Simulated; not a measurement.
# Co2P: one candidate structure, part 2 of 3

Aim: relax Co2P from this start, structure reported for this formula (Pnma, No. 62), and see where it ends.

DFT PBE, scalar-relativistic, plane waves, PAW. The steps go on from the part before.

## (3) Rough relaxation on the coarse mesh

File input.yaml:

```yaml
crystal:
  lattice:
    - [5.646, 0.0, 0.0]
    - [0.0, 3.513, 0.0]
    - [0.0, 0.0, 6.608]
  atoms:
    - { symbol: Co, position: [0.144, 0.75, 0.0647], spin: 0.27 }
    - { symbol: Co, position: [0.856, 0.25, 0.9353], spin: 0.27 }
    - { symbol: Co, position: [0.356, 0.25, 0.5647], spin: 0.27 }
    - { symbol: Co, position: [0.644, 0.75, 0.4353], spin: 0.27 }
    - { symbol: Co, position: [0.5315, 0.75, 0.8343], spin: 0.46 }
    - { symbol: Co, position: [0.4685, 0.25, 0.1657], spin: 0.46 }
    - { symbol: Co, position: [0.9685, 0.25, 0.3343], spin: 0.46 }
    - { symbol: Co, position: [0.0315, 0.75, 0.6657], spin: 0.46 }
    - { symbol: P, position: [0.7539, 0.75, 0.1249] }
    - { symbol: P, position: [0.2461, 0.25, 0.8751] }
    - { symbol: P, position: [0.7461, 0.25, 0.6249] }
    - { symbol: P, position: [0.2539, 0.75, 0.3751] }
basis:
  ecutwfc: 420
kpoints:
  mp_grid: { grid: [4, 6, 4] }
hamiltonian:
  xc: pbe
scf:
  occupations: { method: gaussian, width: 0.1 }
  lower_state_search: "off"
output:
  forces: true
  stress: true
  eigenvalues: true
  populations: true
magnetization:
  spin_polarized: true
relax:
  adjacent_minimum: "off"
  f_tol: 0.04
  max_steps: 70
  cell: { stress_tol: 0.4 }
```

Started as:

```bash
dft run input.yaml --threads 4 --pin off --max-ram 8192MiB --backend cpu --events-out ev --progress --plain --runs-dir out
```

Log:

```text
Warning: RAYON_NUM_THREADS=4 ignored (pool sized by the plan → 4); use --threads N
Engine: dft, aarch64-unknown-linux-gnu
Pseudopotentials: kind: paw
Pseudopotential: Co, paw, valence charge 17, recommended cutoff 420 eV (normal), Co.paw
Pseudopotential: P, paw, valence charge 5, recommended cutoff 420 eV (normal), P.paw
Functional definition: PBE
  parameter kappa = 0.804
  parameter beta = 0.06672455060314922
  exchange = pbe_x(kappa = kappa, mu = beta*pi^2/3)
  correlation = pbe_c(beta = beta)
Crystal: 12 atoms, lattice volume = 131.066 Å³
Basis set: ecut = 420 eV, 2551 PW (Γ), exchange–correlation on 80×48×90 points (8 copies of the dense FFT grid, shifted against one another)
Bands: 96, of which v1, the nominal top of the filled ones, is band 78 counted from 1 (77 counted from 0)
Symmetry: 8 space group operations
Space group: Pnma (ITA 62), of the structure as read, at distance tolerance 5.1e-5 Å
Magnetic group: BNS 62.441 (UNI 539), of the structure as read, at distance tolerance 5.1e-5 Å
k-points: 36 of 96
Non-local potential: Co, projectors of the file, l = 0: 3, l = 1: 2, l = 2: 3, l = 3: 1
Non-local potential: P, projectors of the file, l = 0: 2, l = 1: 2, l = 2: 2
PAW form: soft (Blöchl's): semilocal exchange-correlation on the pseudo side does not see the compensation charge
PAW one-centre angular grid: Co, 590 points (default); XC on 64 Gauss nodes
PAW one-centre angular grid: P, 110 points (default); XC on 64 Gauss nodes
Initial density: superposition of atomic densities (chi_scale 0.1, normalization cell)
Starting moments: Σ|m| = 2.92 μB on 8 of 12 sites
Initial wavefunctions: pseudopotential atomic-orbital guess
Functional: x = pbe(κ = 0.804, μ = 0.2195149727645171), c = pbe(β = 0.06672455060314922)
SCF iter   1: F=—  HF=-44039.426957 eV  |F-HF|=—  |Δ(HF+E_count)|=         —  Δρ=4.30e-2 (↑3.27e-2 ↓4.30e-2)  dr2=7.56e0  dr2_m=7.75e-2  M=2.004 μB ∫|m|=2.263 μB  β_m=0.30  ethr=3.10e-3  ⟨swp⟩=5.8  Hψ=24461  notcnv=0  defer=7
preconditioner: auto → Kerker (q_TF=auto, 2.809 Å⁻¹)  [metal: Δε(μ)=0.001 eV  Ē_g=7.025 eV  σ=0.100 eV  W_gap=0.01  n_scr=42 (ndim 8)  ℏωp=31.1 eV  f_vac=0.000  D(μ)=13.85/eV (n_scr^D=194)]
spin=Collinear: Kerker preconditioning applied to the charge; magnetization (m = ρ↑ − ρ↓) channel mixes plain (no charge-response kernel on spin).
SCF iter   2: F=—  HF=-44038.749123 eV  |F-HF|=—  |Δ(HF+E_count)|=   6.78e-1  Δρ=4.15e-2 (↑3.53e-2 ↓4.15e-2)  dr2=4.76e0  dr2_m=6.04e-2  M=1.955 μB ∫|m|=2.211 μB  β_m=0.30  ethr=3.10e-3  ⟨swp⟩=2.1  Hψ=10388  notcnv=0  defer=625
SCF iter   3: F=—  HF=-44038.697360 eV  |F-HF|=—  |Δ(HF+E_count)|=   5.18e-2  Δρ=4.69e-2 (↑3.40e-2 ↓4.69e-2)  dr2=8.04e0  dr2_m=6.91e-2  M=2.183 μB ∫|m|=2.459 μB  β_m=0.30  ethr=3.05e-3  ⟨swp⟩=2.1  Hψ=8566  notcnv=0  defer=625
SCF iter   4: F=—  HF=-44038.272901 eV  |F-HF|=—  |Δ(HF+E_count)|=   4.24e-1  Δρ=1.18e-2 (↑1.10e-2 ↓1.18e-2)  dr2=4.68e-1  dr2_m=7.75e-3  M=2.054 μB ∫|m|=2.341 μB  β_m=0.30  ethr=3.05e-3  ⟨swp⟩=2.0  Hψ=8560  notcnv=0  defer=607
SCF iter   5: F=—  HF=-44038.115022 eV  |F-HF|=—  |Δ(HF+E_count)|=   1.58e-1  Δρ=4.82e-3 (↑3.87e-3 ↓4.82e-3)  dr2=5.35e-2  dr2_m=3.74e-3  M=2.104 μB ∫|m|=2.393 μB  β_m=0.30  ethr=3.00e-4  ⟨swp⟩=2.0  Hψ=10327  notcnv=0  defer=607
SCF iter   6: F=—  HF=-44038.113866 eV  |F-HF|=—  |Δ(HF+E_count)|=   1.16e-3  Δρ=2.87e-3 (↑2.06e-3 ↓2.87e-3)  dr2=1.60e-2  dr2_m=2.33e-3  M=2.116 μB ∫|m|=2.413 μB  β_m=0.30  ethr=3.43e-5  ⟨swp⟩=1.0  Hψ=6305  notcnv=0  defer=607
SCF iter   7: F=—  HF=-44038.114708 eV  |F-HF|=—  |Δ(HF+E_count)|=   8.43e-4  Δρ=1.50e-3 (↑1.14e-3 ↓1.50e-3)  dr2=9.71e-4  dr2_m=1.65e-3  M=2.129 μB ∫|m|=2.432 μB  β_m=0.30  ethr=1.03e-5  ⟨swp⟩=2.4  Hψ=11354  notcnv=0  defer=607
SCF iter   8: F=—  HF=-44038.115318 eV  |F-HF|=—  |Δ(HF+E_count)|=   6.09e-4  Δρ=1.39e-3 (↑1.39e-3 ↓9.48e-4)  dr2=1.38e-3  dr2_m=1.25e-3  M=2.145 μB ∫|m|=2.452 μB  β_m=1.00  ethr=6.23e-7  ⟨swp⟩=2.0  Hψ=9388  notcnv=0  defer=607
SCF iter   9: F=—  HF=-44038.116120 eV  |F-HF|=—  |Δ(HF+E_count)|=   8.03e-4  Δρ=8.71e-4 (↑8.71e-4 ↓5.91e-4)  dr2=9.49e-4  dr2_m=3.85e-4  M=2.167 μB ∫|m|=2.489 μB  β_m=1.00  ethr=6.23e-7  ⟨swp⟩=2.5  Hψ=11837  notcnv=0  defer=607
SCF iter  10: F=—  HF=-44038.116523 eV  |F-HF|=—  |Δ(HF+E_count)|=   4.03e-4  Δρ=5.51e-4 (↑5.51e-4 ↓2.92e-4)  dr2=1.96e-4  dr2_m=1.85e-4  M=2.186 μB ∫|m|=2.512 μB  β_m=1.00  ethr=6.08e-7  ⟨swp⟩=1.9  Hψ=7980  notcnv=0  defer=607
SCF iter  11: F=—  HF=-44038.116869 eV  |F-HF|=—  |Δ(HF+E_count)|=   3.46e-4  Δρ=4.87e-4 (↑3.25e-4 ↓4.87e-4)  dr2=1.66e-4  dr2_m=1.49e-4  M=2.203 μB ∫|m|=2.531 μB  β_m=1.00  ethr=1.26e-7  ⟨swp⟩=2.4  Hψ=10240  notcnv=0  defer=607
SCF iter  12: F=—  HF=-44038.117166 eV  |F-HF|=—  |Δ(HF+E_count)|=   2.97e-4  Δρ=3.58e-4 (↑3.07e-4 ↓3.58e-4)  dr2=1.74e-5  dr2_m=1.25e-4  M=2.220 μB ∫|m|=2.551 μB  β_m=1.00  ethr=1.07e-7  ⟨swp⟩=2.2  Hψ=8949  notcnv=0  defer=607
SCF iter  13: F=—  HF=-44038.117401 eV  |F-HF|=—  |Δ(HF+E_count)|=   2.35e-4  Δρ=3.52e-4 (↑2.77e-4 ↓3.52e-4)  dr2=2.16e-5  dr2_m=1.10e-4  M=2.236 μB ∫|m|=2.569 μB  β_m=1.00  ethr=1.11e-8  ⟨swp⟩=2.0  Hψ=9222  notcnv=0  defer=607
SCF iter  14: F=—  HF=-44038.117601 eV  |F-HF|=—  |Δ(HF+E_count)|=   1.99e-4  Δρ=3.14e-4 (↑3.14e-4 ↓2.82e-4)  dr2=2.57e-5  dr2_m=8.28e-5  M=2.250 μB ∫|m|=2.585 μB  β_m=0.30  ethr=1.11e-8  ⟨swp⟩=2.0  Hψ=11841  notcnv=0  defer=607
Mixer restart at iter 14: flushing history
spin-set hold released at iteration 14 (site moments contracting): the magnetisation degrees of freedom join the quasi-Newton model from the next iteration; the mixer history was flushed
SCF iter  15: F=—  HF=-44038.117812 eV  |F-HF|=—  |Δ(HF+E_count)|=   2.11e-4  Δρ=4.42e-4 (↑4.04e-4 ↓4.42e-4)  dr2=5.00e-6  dr2_m=2.11e-4  M=2.263 μB ∫|m|=2.600 μB  β_m=0.65  ethr=1.11e-8  ⟨swp⟩=2.0  Hψ=11950  notcnv=0  defer=607
SCF iter  16: F=—  HF=-44038.118102 eV  |F-HF|=—  |Δ(HF+E_count)|=   2.90e-4  Δρ=6.60e-4 (↑5.98e-4 ↓6.60e-4)  dr2=2.38e-5  dr2_m=4.69e-4  M=2.288 μB ∫|m|=2.629 μB  β_m=0.82  ethr=3.21e-9  ⟨swp⟩=2.1  Hψ=12058  notcnv=0  defer=607
SCF iter  17: F=—  HF=-44038.118339 eV  |F-HF|=—  |Δ(HF+E_count)|=   2.37e-4  Δρ=9.97e-4 (↑8.86e-4 ↓9.97e-4)  dr2=1.82e-3  dr2_m=5.53e-4  M=2.314 μB ∫|m|=2.659 μB  β_m=0.20  ethr=3.21e-9  ⟨swp⟩=3.1  Hψ=13254  notcnv=0  defer=607  recentre
SCF iter  18: F=—  HF=-44038.118156 eV  |F-HF|=—  |Δ(HF+E_count)|=   1.83e-4  Δρ=5.45e-4 (↑3.80e-4 ↓5.45e-4)  dr2=3.69e-5  dr2_m=2.51e-4  M=2.301 μB ∫|m|=2.645 μB  β_m=0.14  ethr=3.21e-9  ⟨swp⟩=2.8  Hψ=12830  notcnv=0  defer=607
SCF iter  19: F=—  HF=-44038.118237 eV  |F-HF|=—  |Δ(HF+E_count)|=   8.14e-5  Δρ=2.80e-4 (↑2.55e-4 ↓2.80e-4)  dr2=3.92e-5  dr2_m=6.44e-5  M=2.326 μB ∫|m|=2.676 μB  β_m=0.24  ethr=3.21e-9  ⟨swp⟩=2.3  Hψ=12351  notcnv=0  defer=607
SCF iter  20: F=—  HF=-44038.118554 eV  |F-HF|=—  |Δ(HF+E_count)|=   3.17e-4  Δρ=1.83e-4 (↑1.64e-4 ↓1.83e-4)  dr2=9.18e-6  dr2_m=3.14e-5  M=2.391 μB ∫|m|=2.754 μB  β_m=0.81  ethr=3.21e-9  ⟨swp⟩=3.1  Hψ=14143  notcnv=0  defer=607
SCF iter  21: F=—  HF=-44038.118750 eV  |F-HF|=—  |Δ(HF+E_count)|=   1.96e-4  Δρ=1.45e-4 (↑1.45e-4 ↓1.04e-4)  dr2=6.36e-6  dr2_m=1.59e-5  M=2.483 μB ∫|m|=2.864 μB  β_m=0.90  ethr=3.21e-9  ⟨swp⟩=3.0  Hψ=15085  notcnv=0  defer=607
SCF iter  22: F=—  HF=-44038.118755 eV  |F-HF|=—  |Δ(HF+E_count)|=   5.58e-6  Δρ=1.30e-4 (↑3.61e-5 ↓1.30e-4)  dr2=1.32e-5  dr2_m=5.27e-6  M=2.484 μB ∫|m|=2.866 μB  β_m=0.95  ethr=3.21e-9  ⟨swp⟩=2.0  Hψ=11934  notcnv=0  defer=607
SCF iter  23: F=—  HF=-44038.118759 eV  |F-HF|=—  |Δ(HF+E_count)|=   3.31e-6  Δρ=1.19e-4 (↑8.05e-5 ↓1.19e-4)  dr2=4.00e-5  dr2_m=1.13e-6  M=2.496 μB ∫|m|=2.880 μB  β_m=0.98  ethr=3.21e-9  ⟨swp⟩=2.0  Hψ=11997  notcnv=0  defer=607
SCF iter  24: F=—  HF=-44038.118758 eV  |F-HF|=—  |Δ(HF+E_count)|=   7.71e-7  Δρ=4.68e-5 (↑3.11e-5 ↓4.68e-5)  dr2=6.22e-6  dr2_m=1.67e-7  M=2.499 μB ∫|m|=2.884 μB  β_m=0.99  ethr=3.21e-9  ⟨swp⟩=2.0  Hψ=8574  notcnv=0  defer=607
SCF iter  25: F=—  HF=-44038.118758 eV  |F-HF|=—  |Δ(HF+E_count)|=   4.04e-7  Δρ=6.35e-5 (↑4.43e-5 ↓6.35e-5)  dr2=1.27e-5  dr2_m=1.27e-7  M=2.501 μB ∫|m|=2.885 μB  β_m=0.99  ethr=3.21e-9  ⟨swp⟩=2.0  Hψ=8250  notcnv=0  defer=607
SCF iter  26: F=—  HF=-44038.118758 eV  |F-HF|=—  |Δ(HF+E_count)|=   4.84e-7  Δρ=1.42e-5 (↑9.68e-6 ↓1.42e-5)  dr2=5.99e-7  dr2_m=1.10e-8  M=2.500 μB ∫|m|=2.885 μB  β_m=0.99  ethr=3.21e-9  ⟨swp⟩=1.1  Hψ=6341  notcnv=0  defer=607
iter 27 did not close the SCF: its close was put off until two iterations running show no level that it waits for move by more than its bar (scf_convergence_deferred on its scf_iter line)
SCF iter  27: F=-44038.118758 eV  HF=-44038.118758 eV  |F-HF|=2.11e-9  |Δ(HF+E_count)|=   1.63e-8  Δρ=1.15e-6 (↑8.33e-7 ↓1.15e-6)  dr2=2.47e-9  dr2_m=1.43e-10  M=2.501 μB ∫|m|=2.886 μB  β_m=1.00  ethr=6.41e-11  ⟨swp⟩=7.8  Hψ=25985  notcnv=0
iter 28 did not close the SCF: its close was put off until two iterations running show no level that it waits for move by more than its bar (scf_convergence_deferred on its scf_iter line)
SCF iter  28: F=-44038.118758 eV  HF=-44038.118758 eV  |F-HF|=5.17e-9  |Δ(HF+E_count)|=  7.28e-12  Δρ=1.30e-6 (↑9.95e-7 ↓1.30e-6)  dr2=5.41e-9  dr2_m=7.28e-11  M=2.501 μB ∫|m|=2.886 μB  β_m=1.00  ethr=1.58e-12  ⟨swp⟩=1.0  Hψ=16050  notcnv=0
SCF iter  29: F=-44038.118758 eV  HF=-44038.118758 eV  |F-HF|=3.27e-10  |Δ(HF+E_count)|=  1.75e-10  Δρ=3.57e-7 (↑2.29e-7 ↓3.57e-7)  dr2=3.60e-10  dr2_m=7.31e-12  M=2.501 μB ∫|m|=2.886 μB  ethr=1.58e-12  ⟨swp⟩=1.0  Hψ=14959  notcnv=0
SCF 1 converged in 29 iterations: F = -44038.118758 eV  dr2 = 3.60e-10
relax step   1: F+E_penalty+E_count = -44038.11875777 eV  Δ(F+E_penalty+E_count) = +0.000e0 eV  max|allowed force component| = 3.180e-1 eV/Å  Δτ_max = 0.0000 Å  P = -5.734 GPa  Ω = 131.066 Å³  (29 SCF iters, dr2 threshold 1.00e-7 eV, accepted)
[... 22 lines left out ...]
relax step   2: F+E_penalty+E_count = -44038.17926832 eV  Δ(F+E_penalty+E_count) = -6.051e-2 eV  max|allowed force component| = 2.226e-1 eV/Å  Δτ_max = 0.0063 Å  P = -2.813 GPa  Ω = 129.206 Å³  energy of the carried Pulay correction = +1.358e-3 eV  (13 SCF iters, dr2 threshold 1.20e-6 eV, accepted)
[... 21 lines left out ...]
relax step   3: F+E_penalty+E_count = -44038.20658100 eV  Δ(F+E_penalty+E_count) = -2.731e-2 eV  max|allowed force component| = 4.018e-2 eV/Å  Δτ_max = 0.0148 Å  P = +0.485 GPa  Ω = 127.261 Å³  energy of the carried Pulay correction = +2.799e-3 eV  (14 SCF iters, dr2 threshold 1.20e-6 eV, accepted)
[... 19 lines left out ...]
relax step   4: F+E_penalty+E_count = -44038.20576273 eV  Δ(F+E_penalty+E_count) = +8.183e-4 eV  max|allowed force component| = 4.801e-2 eV/Å  Δτ_max = 0.0183 Å  P = +0.007 GPa  Ω = 127.545 Å³  energy of the carried Pulay correction = +2.588e-3 eV  (13 SCF iters, dr2 threshold 1.20e-6 eV, rejected (line search))
[... 20 lines left out ...]
relax step   5: F+E_penalty+E_count = -44038.20826438 eV  Δ(F+E_penalty+E_count) = -1.683e-3 eV  max|allowed force component| = 6.441e-3 eV/Å  Δτ_max = 0.0089 Å  P = +0.006 GPa  Ω = 127.504 Å³  energy of the carried Pulay correction = +2.618e-3 eV  (15 SCF iters, accepted)
[... 14 lines left out ...]
relax step   6: F+E_penalty+E_count = -44038.20600059 eV  Δ(F+E_penalty+E_count) = +2.264e-3 eV  max|allowed force component| = 6.429e-3 eV/Å  Δτ_max = 0.0000 Å  P = -0.008 GPa  Ω = 127.504 Å³  stress off target by 8.06e-2 GPa  SCF on the basis re-selected at this cell (its energy is not comparable with the rows above)  (9 SCF iters)
basis re-selected at this cell: Δ(F+E_penalty+E_count) = +2.264e-3 eV, ΔP = -0.014 GPa vs the last step (what re-selecting the basis moved, of the pressure what is left beyond the Pulay correction that the steps carried, after the strain that the cell walked since its last selection, with what the two solves' SCF thresholds leave and, on support functions, any second-order correction that the steps lacked; it is no measure of the basis error at this ecutwfc). This SCF's stress stands 8.06e-2 GPa from its target on what of the cell is left free (relax.cell.stress_tol is 4.00e-1 GPa) and its largest allowed force component is 6.43e-3 eV/Å (relax.f_tol is 4.00e-2 eV/Å): within both
SCF converged after 9 iterations
Magnetization: 1.6982 μB (78.8491 up, 77.1509 down)
Absolute magnetization: 1.9655 μB (∫|ρ↑−ρ↓|, with the PAW one-centre terms)
Spin contamination: 0.0138 ħ² per cell (⟨S²⟩ above its minimum at these occupations)
Per-site moments (μB) at R_I (Å): [(0.17334316746927864, 0.8854596648635604), (0.17334316746927877, 0.8854596648635606), (0.17334316746927875, 0.885459664863561), (0.1733431674692787, 0.8854596648635609), (0.27618420810972955, 0.9286125178369486), (0.27618420810972943, 0.9286125178369483), (0.2761842081097295, 0.9286125178369478), (0.27618420810972943, 0.928612517836948), (-0.008506646131544364, 0.8854596648635609), (-0.008506646131544414, 0.885459664863561), (-0.008506646131544135, 0.8854596648635606), (-0.008506646131544306, 0.8854596648635604)]
Free energy (F): -44038.206001 eV
Harris-Foulkes:  -44038.206001 eV  (|F-HF|=1.40e-9)
Internal energy: -44038.142919 eV  (E = F + TS)
E sigma→0 (E₀):  -44038.174460 eV
Entropy (-TS):   -0.063081 eV (-5.257 meV/atom)
Fermi energy:    18.144126 eV
--- Per-component energies (eV) ---
  E_band       = -1807.958670
  E_kinetic    = 3954.515542
  E_local      = -25505.375853  (includes V_loc(G=0)·N_el)
  E_nonlocal   = 3792.247464
  E_hartree    = 10915.019053
  E_xc         = -1531.871465
  E_vxc        = -1903.869756  (∫ρ·V_xc dr)
  E_paw        = -14418.417792  (= ΣΔE_a)
  E_vpaw       = -3975.508895  (= ΣTr[D̂ρ^β])
  E_aug_tail   = 0.000626  (compensation charges beyond the density's cutoff)
  E_ewald      = -21244.260494
  E_smearing   = -0.063081  (= −TS)
  E_closure    = -0.000000  (closes the sum)
  Σ components = -44038.206001   (vs F -44038.206001, Δ=0.00e0)
--- Forces (eV/Å), atoms counted from 1 ---
  atom   1  Co    -0.00269572    -0.00000000     0.00248748
  atom   2  Co     0.00269572     0.00000000    -0.00248748
  atom   3  Co     0.00269572    -0.00000000     0.00248748
  atom   4  Co    -0.00269572     0.00000000    -0.00248748
  atom   5  Co    -0.00642917    -0.00000000     0.00467609
  atom   6  Co     0.00642917     0.00000000    -0.00467609
  atom   7  Co     0.00642917     0.00000000     0.00467609
  atom   8  Co    -0.00642917    -0.00000000    -0.00467609
  atom   9  P     -0.00411333     0.00000000     0.00048312
  atom  10  P      0.00411333    -0.00000000    -0.00048312
  atom  11  P      0.00411333    -0.00000000     0.00048312
  atom  12  P     -0.00411333    -0.00000000    -0.00048312
  max |Σ_I F_I| component: 1.39e-17 eV/Å
--- Stress (GPa, compression-positive) ---
       -0.080627       0.000000       0.000000
        0.000000       0.017015      -0.000000
        0.000000      -0.000000       0.039058
  P = ⅓ Tr σ = -0.0082 GPa (-0.082 kbar)
--- Band table (eV; the first three rows and the last of 72) ---
  k-point 0 ↑: bands = ["-76.8868", "-76.8858", "-76.8695", "-76.8694", "-76.7105", "-76.7099", "-76.7081", "-76.7067", "-40.3008", "-40.2932", "-40.2810", "-40.2807", "-40.2118", "-40.2032", "-40.1920", "-40.1767", "-40.1697", "-40.1673", "-40.1403", "-40.1332", "-40.1332", "-40.1106", "-40.1050", "-40.0884", "-39.9883", "-39.9819", "-39.9797", "-39.9735", "-39.9653", "-39.9620", "-39.9619", "-39.9604", "3.7715", "5.9442", "6.0599", "6.3559", "10.2764", "10.8395", "11.5498", "11.9916", "12.6236", "13.1549", "13.1845", "13.2730", "13.3668", "13.6742", "13.8904", "14.1436", "14.4961", "14.8634", "14.9722", "15.2374", "15.3439", "15.3473", "15.5031", "15.5519", "15.8258", "16.0007", "16.0033", "16.0440", "16.1618", "16.2016", "16.5116", "16.6123", "16.6645", "16.6853", "16.7120", "16.9746", "17.0403", "17.0418", "17.4115", "17.4290", "17.5406", "17.5696", "17.5748", "17.6173", "17.7454", "17.8045", "17.9436", "18.2644", "18.4979", "18.7913", "20.1843", "21.0876", "21.2153", "21.5740", "21.6608", "21.8880", "22.2663", "22.3671", "23.4011", "23.7518", "24.1714", "24.5543", "25.1414", "25.1514"]
[... 3 lines left out ...]
--- Relaxed structure (5 steps of the walk, 4 accepted, 1 SCFs on fresh bases) ---
  F+E_penalty+E_count = -44038.20600059 eV   max|allowed force component| = 6.429e-3 eV/Å   (the final SCF, on the basis selected at the relaxed cell)
  cell:  # Å, volume = 127.5039 Å³
    - [5.5263578203679735, 4.281359230360169e-34, 2.675849518975106e-33]
    - [2.663906301143336e-34, 3.505528833839808, -2.1644238696789608e-34]
    - [4.635030138089532e-33, -4.071310256429994e-34, 6.581593916572484]
  atoms:
    - { symbol: Co, position: [0.1439385614530489, 0.7499999999999999, 0.06555793843778993] }
    - { symbol: Co, position: [0.8560614385469509, 0.24999999999999997, 0.9344420615622098] }
    - { symbol: Co, position: [0.35606143854695105, 0.24999999999999997, 0.5655579384377898] }
    - { symbol: Co, position: [0.6439385614530488, 0.7499999999999999, 0.43444206156221005] }
    - { symbol: Co, position: [0.5322265422754302, 0.7499999999999999, 0.8326234508393845] }
    - { symbol: Co, position: [0.46777345772456974, 0.24999999999999997, 0.16737654916061528] }
    - { symbol: Co, position: [0.9677734577245698, 0.24999999999999997, 0.3326234508393846] }
    - { symbol: Co, position: [0.03222654227543028, 0.7499999999999999, 0.6673765491606152] }
    - { symbol: P, position: [0.7512864943321252, 0.7499999999999999, 0.12099761904390621] }
    - { symbol: P, position: [0.2487135056678747, 0.24999999999999997, 0.8790023809560937] }
    - { symbol: P, position: [0.7487135056678748, 0.24999999999999997, 0.6209976190439059] }
    - { symbol: P, position: [0.25128649433212524, 0.7499999999999999, 0.37900238095609373] }
--- Löwdin populations: 12 sites ---
  site symbol       q [e]    m [muB]
     0     Co     16.6966     0.1743
     1     Co     16.6966     0.1743
     2     Co     16.6966     0.1743
     3     Co     16.6966     0.1743
     4     Co     16.6310     0.2750
     5     Co     16.6310     0.2750
     6     Co     16.6310     0.2750
     7     Co     16.6310     0.2750
     8      P      5.1224    -0.0100
     9      P      5.1224    -0.0100
    10      P      5.1224    -0.0100
    11      P      5.1224    -0.0100
  spilling = 0.014101 (of n_electrons = 156.000000)
```

Run time: 2.7 min. Hardware: 4 threads of Arm Neoverse V1, shared host; peak memory 1 GiB.

Relaxation path:

| step | energy from step 1 (eV/cell) | largest force component (eV/Å) | pressure (GPa) | volume (Å³) |
| --- | --- | --- | --- | --- |
| 1 | 0.0000 | 0.3180 | -5.73 | 131.07 |
| 2 | -0.0605 | 0.2226 | -2.81 | 129.21 |
| 3 | -0.0878 | 0.0402 | 0.48 | 127.26 |
| 4 | -0.0870 | 0.0480 | 0.01 | 127.54 |
| 5 | -0.0895 | 0.0064 | 0.01 | 127.50 |
| 6 | -0.0872 | 0.0064 | -0.01 | 127.50 |

Step 1 is the start. Step 6 repeats the geometry before it on a plane-wave basis chosen anew for that cell, so its energy need not be comparable with the rows above. Step 4 was tried and not accepted.

|  | before | after | change |
| --- | --- | --- | --- |
| a (Å) | 5.646 | 5.526 | -2.1 % |
| b (Å) | 3.513 | 3.506 | -0.2 % |
| c (Å) | 6.608 | 6.582 | -0.4 % |
| volume (Å³/atom) | 10.92 | 10.63 | -2.7 % |
| shortest distance (Å) | 2.143 | 2.147 | +0.2 % |
| space group (0.01 Å) | Pnma | Pnma | same |

The run keeps the 8 symmetry operations of the start, so it could not have lowered the symmetry.

By site:

```tsv
atom	moment in the atom's sphere (μB)	Löwdin electrons
Co1	0.17	16.70
Co2	0.17	16.70
Co3	0.17	16.70
Co4	0.17	16.70
Co5	0.28	16.63
Co6	0.28	16.63
Co7	0.28	16.63
Co8	0.28	16.63
P9	-0.01	5.12
P10	-0.01	5.12
P11	-0.01	5.12
P12	-0.01	5.12
```

The Löwdin counts miss 2.20 of the 156 electrons, which the atomic orbitals do not span, so they are no charges.

(Part 2 of 3 ends here.)
